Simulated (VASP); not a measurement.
# DyN (Fm-3m) in VASP: equation of state, part 2 of 2

VASP 6.6.1.

## Step 7: Equation of state, PBEsol, collinear spin, ferromagnetic start, 15.64 Å³/atom (volume scaled by 1.06)

File INCAR:

```
SYSTEM = DyN
PREC     = Accurate       ! precision mode
ENCUT    = 520            ! plane-wave cutoff, eV
EDIFF    = 1E-7           ! SCF threshold, eV
ISMEAR   = -1             ! smearing method
SIGMA    = 0.05           ! smearing width, eV
LREAL    = .FALSE.        ! projectors in reciprocal space
LASPH    = .TRUE.         ! aspherical terms in the spheres
NELM     = 100            ! most SCF steps
ALGO     = Normal         ! electronic algorithm
ISIF     = 2              ! what is computed and relaxed
LWAVE    = .FALSE.        ! write WAVECAR
LCHARG   = .FALSE.        ! write CHGCAR
ISPIN    = 2              ! spin polarisation
MAGMOM   = 5 0            ! initial moments
LORBIT   = 11             ! projections on sites
LMAXMIX  = 6              ! l up to which the mixer works
GGA      = PS             ! functional
NBANDS   = 24             ! bands
```

File KPOINTS:

```
regular mesh
0
G
  9 9 9
  0 0 0
```

File POSCAR:

```
DyN
1.0
    0.0000000000      2.5006004470      2.5006004470
    2.5006004470      0.0000000000      2.5006004470
    2.5006004470      2.5006004470      0.0000000000
Dy N
1 1
Direct
    0.0000000000      0.0000000000      0.0000000000
    0.5000000000      0.5000000000      0.5000000000
```

Potentials or basis: VASP PAW PBE potentials, release 64 (Dy, N).

The run is started by

```console
cat potpaw_PBE.64/Dy/POTCAR potpaw_PBE.64/N/POTCAR > POTCAR
mpirun -np 1 vasp_std > vasp.out
```

OUTCAR:

```text
SYSTEM = DyN
   PREC = Accurate
   ENCUT = 520
   EDIFF = 1E-7
   ISMEAR = -1
   LREAL = .FALSE.
   LASPH = .TRUE.
   NELM = 100
   ISIF = 2
   ISPIN = 2
   LORBIT = 11
   GGA = PS

 Found     35 irreducible k-points:

 Following reciprocal coordinates:
            Coordinates               Weight
  0.000000  0.000000  0.000000      1.000000
  0.111111  0.000000  0.000000      8.000000
  0.222222  0.000000  0.000000      8.000000
  0.333333  0.000000  0.000000      8.000000
  0.444444  0.000000  0.000000      8.000000
  0.111111  0.111111  0.000000      6.000000
   k-points           NKPTS =     35   k-points in BZ     NKDIM =     35   number of bands    NBANDS=     24
   number of dos      NEDOS =    301   number of ions     NIONS =      2
   total plane-waves  NPLWV =  21952
   dimension x,y,z NGX =    28 NGY =   28 NGZ =   28
   dimension x,y,z NGXF=    56 NGYF=   56 NGZF=   56
   ions per type =               1   1
   NGX,Y,Z   is equivalent  to a cutoff of  13.16, 13.16, 13.16 a.u.
   NGXF,Y,Z  is equivalent  to a cutoff of  26.33, 26.33, 26.33 a.u.
 SYSTEM =  DyN
   PREC   = accura    normal or accurate (medium, high low for compatibility)
   ISTART =      0    job   : 0-new  1-cont  2-samecut
   ICHARG =      2    charge: 1-file 2-atom 10-const
   ISPIN  =      2    spin polarized calculation?
   LNONCOLLINEAR =      F non collinear calculations
   LSORBIT =      F    spin-orbit coupling
   LASPH  =      T    aspherical Exc in radial PAW
   ENCUT  =  520.0 eV  38.22 Ry    6.18 a.u.   6.58  6.58  6.58*2*pi/ulx,y,z
   NELM   =    100;   NELMIN=  2; NELMDL= -5     # of ELM steps
   EDIFF  = 0.1E-06   stopping-criterion for ELM
   LREAL  =      F    real-space projection
   EDIFFG = 0.1E-05   stopping-criterion for IOM
   NSW    =      0    number of steps for IOM
   IBRION =     -1    ionic relax: 0-MD 1-quasi-New 2-CG
   NFREE  =      0    steps in history (QN), initial steepest desc. (CG)
   ISIF   =      2    stress and relaxation
   ISYM   =      2    0-nonsym 1-usesym 2-fastsym
   POTIM  = 0.5000    time-step for ionic-motion
   TEBEG  =    0.0;   TEEND  =   0.0 temperature during run
   PSTRESS=    0.0 pullay stress
   NELECT =      25.0000    total number of electrons
   NUPDOWN=      -1.0000    fix difference up-down
   EMIN   =  10.00;   EMAX   =-10.00  energy-range for DOS
   EFERMI =   0.00;   METHOD = LEGACY
[... 32 lines left out ...]

 E-fermi :   3.4600     XC(G=0): -11.7834

 val. band max:        3.4587519512   @ k =   0.3333   0.0000   0.0000
 cond. band min:       3.4618095887   @ k =  -0.3333   0.3333   0.0000
 fundamental gap:      0.0030576375
 Fermi energy:         3.4600155879

 spin component 1

 k-point     1 :       0.0000    0.0000    0.0000
  band No.  band energies     occupation
      1     -43.2835      1.00000
      2     -18.6056      1.00000
      3     -18.6056      1.00000
      4     -18.6056      1.00000
      5      -9.9125      1.00000
      6      -0.6344      1.00000
[... 151 lines left out ...]
     23      23.9261      0.00000
     24      23.9261      0.00000

 [... further k-points ...]

 spin component 2

 k-point     1 :       0.0000    0.0000    0.0000
  band No.  band energies     occupation
      1     -41.1723      1.00000
      2     -17.0779      1.00000
      3     -17.0779      1.00000
      4     -17.0779      1.00000
      5      -9.7342      1.00000
      6       2.1441      1.00000
[... 151 lines left out ...]
     23      24.4334      0.00000
     24      24.4334      0.00000

 [... further k-points ...]

------------------------ aborting loop because EDIFF is reached ----------------------------------------

  FORCE on cell =-STRESS in cart. coord.  units (eV):
  Direction    XX          YY          ZZ          XY          YZ          ZX
  --------------------------------------------------------------------------------------
  -------------------------------------------------------------------------------------
  Total       -3.0266415     -3.0266415     -3.0266415     -0.0000000      0.0000000      0.0000000
  in kB     -155.0631708   -155.0631708   -155.0631708     -0.0000000      0.0000000      0.0000000
  external PRESSURE =    -155.0631708 kB  Pullay stress =       0.0000000 kB

 VOLUME and BASIS-vectors are now :
 -----------------------------------------------------------------------------
  energy-cutoff  :      520.00
  volume of cell :       31.27
      direct lattice vectors                 reciprocal lattice vectors
     0.000000000  2.500600447  2.500600447    -0.199951976  0.199951976  0.199951976
     2.500600447  0.000000000  2.500600447     0.199951976 -0.199951976  0.199951976
     2.500600447  2.500600447  0.000000000     0.199951976  0.199951976 -0.199951976

 POSITION                                       TOTAL-FORCE (eV/Angst)
 -----------------------------------------------------------------------------------
      0.00000      0.00000      0.00000         0.000000      0.000000     -0.000000
      2.50060      2.50060      2.50060         0.000000      0.000000      0.000000
 -----------------------------------------------------------------------------------
    total drift:                               -0.000000      0.000000      0.000000

  FREE ENERGIE OF THE ION-ELECTRON SYSTEM (eV)
  ---------------------------------------------------
  free  energy   TOTEN  =       -19.8049548356 eV

  energy  without entropy=      -19.6760374978  energy(sigma->0) =      -19.74049617

 total charge

# of ion       s       p       d       f       tot
--------------------------------------------------
    1        2.095   5.875   0.593   9.086  17.650
    2        1.241   2.342   0.000   0.000   3.583
--------------------------------------------------
tot          3.336   8.218   0.593   9.086  21.233

 magnetization (x)

# of ion       s       p       d       f       tot
--------------------------------------------------
    1        0.004  -0.046   0.031   4.851   4.840
    2        0.001   0.069   0.000   0.000   0.070
--------------------------------------------------
tot          0.005   0.023   0.031   4.851   4.910
```

OSZICAR:

```text
N       E                     dE             d eps       ncg     rms          rms(c)
DAV:   1     0.132700562901E+03    0.13270E+03   -0.88913E+03  4768   0.581E+03
DAV:   2    -0.563323225396E+01   -0.13833E+03   -0.12263E+03  4816   0.507E+02
DAV:   3    -0.210592168658E+02   -0.15426E+02   -0.15098E+02  4632   0.107E+02
[... 39 lines left out ...]
DAV:  43    -0.198049546711E+02   -0.15080E-05   -0.31548E-06  5304   0.225E-02    0.930E-02
DAV:  44    -0.198049544641E+02    0.20697E-06   -0.19952E-06  5496   0.326E-02    0.624E-02
DAV:  45    -0.198049547653E+02   -0.30117E-06   -0.22114E-07  3128   0.173E-02    0.556E-02
DAV:  46    -0.198049548660E+02   -0.10074E-06   -0.15985E-07  2176   0.169E-02    0.352E-02
DAV:  47    -0.198049548356E+02    0.30486E-07   -0.17256E-07  1944   0.159E-02
   1 F= -.19804955E+02 E0= -.19740496E+02  d E =-.128917E+00  mag=     5.0158
```

stdout:

```text
POSCAR found type information on POSCAR DyN
 POSCAR found :  2 types and       2 ions
 scaLAPACK will be used
 -----------------------------------------------------------------------------
|                                                                             |
|                                                                             |
|     You enforced a specific xc type in the INCAR file but a different       |
|     I HOPE YOU KNOW WHAT YOU ARE DOING!                                     |
|                                                                             |
 -----------------------------------------------------------------------------

 LDA part: xc-table for (Slater+PW92), standard interpolation
 POSCAR, INCAR and KPOINTS ok, starting setup
 FFT: planning ... GRIDC
 FFT: planning ... GRID_SOFT
 FFT: planning ... GRID
 WAVECAR not read
 entering main loop
```

Results:

* Free energy: -19.8050 eV
* Pressure: -15.5 GPa
* Band gap on the k mesh: none (metal or under the smearing width)
* Net moment: 5.02 μB per cell
* Site moments: Dy +4.84; N +0.07 μB
* Valence electrons inside the program's atomic spheres: Dy 17.65; N 3.58

Caveat: the magnetic or orbital state may not be the lowest; the PAW data sets were made with another functional, which shifts forces and pressure a little; spin-orbit coupling is left out, which moves the levels of the heavy elements; without U or exact exchange the f levels are misplaced, which can close gaps and shift moments and volumes.

## Step 8: Equation of state, PBEsol, collinear spin, ferromagnetic start

Potentials or basis: VASP PAW PBE potentials, release 64 (Dy, N).

This step only gathers the single runs of the series.

What came out:

- Equilibrium volume: 14.92 Å³/atom (rough: see the caveat)
- Bulk modulus: 671 GPa (rough)

Energy against volume, from the lowest point:
```
volume (Å³/atom)  energy (meV/atom)
          13.866               0.00
          14.161              65.11
          14.456               5.58
          14.751              90.16
          15.046              31.87
          15.341              51.49
          15.636             159.67
```

Caveat: the fit of the energies and the printed pressures disagree; the fit is doubtful: noisy points or a state that changes with volume; the magnetic or orbital state may not be the lowest; the PAW data sets were made with another functional, which shifts forces and pressure a little; spin-orbit coupling is left out, which moves the levels of the heavy elements; without U or exact exchange the f levels are misplaced, which can close gaps and shift moments and volumes. The state reached can hang on the start; a lower one may exist.
